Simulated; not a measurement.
# Property card for Hf$_{3}$N$_{2}$

The calculation used DFT PBEsol, scalar-relativistic, plane waves, PAW.

Settings: cutoff 420 eV, Γ-centred mesh 12×12×12 on the computed 5-atom cell, Gaussian smearing of 0.10 eV; no spin polarisation.

The structure is relaxed at this level of theory with its symmetry kept. Whether it is the stable form of this composition wasn't checked.

It takes space group R3m (No. 160, trigonal). Conventional cell: a = 3.163 Å, b = 3.163 Å, c = 23.597 Å, α = 90.00°, β = 90.00°, γ = 120.00°. Hf (site symmetry 3m) is surrounded by 3 N at 2.24 Å. Around Hf (site symmetry 3m) lie 6 N at 2.26 to 2.30 Å. Hf (site symmetry 3m) is surrounded by 3 N at 2.22 Å. N (site symmetry 3m) has 6 Hf at 2.24 to 2.26 Å as nearest neighbours. N (site symmetry 3m) is surrounded by 6 Hf at 2.22 to 2.30 Å.

- Volume per atom: 13.63 Å³
- Formation energy from the elements' standard states (uncorrected): -1.483 eV/atom
- Kohn–Sham band gap: none (metal)
- Density of states at the Fermi level: 2.91 states/eV per cell
- Löwdin character within 0.5 eV of the Fermi level: Hf 5d 78 %, N 2p 13 %
- Bader charges (e): Hf (1 in the cell) 0.95, Hf (1 in the cell) 1.77, Hf (1 in the cell) 0.96, N (1 in the cell) -1.84, N (1 in the cell) -1.82

Spin-orbit coupling is left out, which matters for the bands of heavy elements.

Cost: 1 run of about 4.9 core-minutes, on Intel Xeon Platinum 8259CL (Skylake/Cascade Lake) (shared hosts).